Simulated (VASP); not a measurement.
Crystal: Ca3PbO.

```
CELL_PARAMETERS angstrom
4.84700 0.00000 0.00000
0.00000 4.84700 0.00000
0.00000 0.00000 4.84700
ATOMIC_POSITIONS crystal
Pb 0.00000 0.00000 0.00000
Ca 0.50000 0.50000 0.00000
Ca 0.50000 0.00000 0.50000
Ca 0.00000 0.50000 0.50000
O 0.50000 0.50000 0.50000
```

| Property | Result |
| --- | --- |
| Program | VASP 6.6.1 |
| Task | relaxation of cell and atoms |
| Functional | LDA |
| Potentials or basis | VASP PAW LDA potentials, release 64 (Pb_d, Ca_sv, O) |
| Cutoff | 600 eV |
| k mesh | 6 × 6 × 6 |
| Occupations | fermi-dirac, width 0.05 eV |
| Spin | no spin polarisation |

At the start: pressure -3.9 GPa; volume 22.77 Å³/atom.

Where does the relaxation end?

Over 3 steps the energy falls by 19.6 meV/atom and the volume is 21.24 Å³/atom (-6.7 %); space group Pm-3m (No. 221, to 0.05 Å).

Step by step:
```tsv
step	energy change (eV)	largest force (eV/Å)	pressure (GPa)	volume (Å³)
1	0.0000	0.0000	-3.85	113.87
2	-0.0957	0.0000	0.70	105.08
3	-0.0981	0.0000	0.00	106.19
```

Final structure:
```
CELL_PARAMETERS angstrom
4.73549 0.00000 0.00000
0.00000 4.73549 0.00000
0.00000 0.00000 4.73549
ATOMIC_POSITIONS crystal
Pb 0.00000 0.00000 0.00000
Ca 0.50000 0.50000 0.00000
Ca 0.50000 0.00000 0.50000
Ca 0.00000 0.50000 0.50000
O 0.50000 0.50000 0.50000
```

The LDA cell relaxation behind this (5 atoms in its input) needed 96 s of wall time on one MPI rank of Intel Xeon 6975P-C (Granite Rapids). Command: `mpirun -np 1 vasp_std > vasp.out`. The host was shared, so the time is rough.
